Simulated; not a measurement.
## Ga-69 fingerprints of the forms of TiGa2O5

Level of theory: DFT, PBE, plane waves and PAW, scalar-relativistic, 420 eV cutoff. Q(Ga-69) = 171.0 mb, I = 3/2. The cells come from the Materials Project (computed, not necessarily observed phases), with the atoms as given. Forces reach 0.2 eV/Å in them. Spin–orbit coupling is left out.

Q: A calculated Ga-69 parameter set reads: |C_Q| = 7.20 MHz, η = 0.56. Which structure does it belong to?
A. C2/c, 16 atoms in the cell run; Ga site: 6 O at 1.88–2.29 Å
B. Cmcm, 16 atoms in the cell run; Ga site: 6 O at 1.92–2.22 Å

A: A. TiGa2O5 in C2/c gives |C_Q| = 7.20 MHz, η = 0.56; there Ga has 6 O at 1.88–2.29 Å. TiGa2O5 in Cmcm gives |C_Q| = 23.2 MHz, η = 0.92; there Ga has 6 O at 1.92–2.22 Å.

Of two timed runs behind this (inputs of 16 atoms), the shorter took 35 s of wall time and the longer 50 s, on one thread of Arm Neoverse V1 or Intel Xeon Platinum 8375C (Ice Lake). The hosts were shared, and the program was a development build.
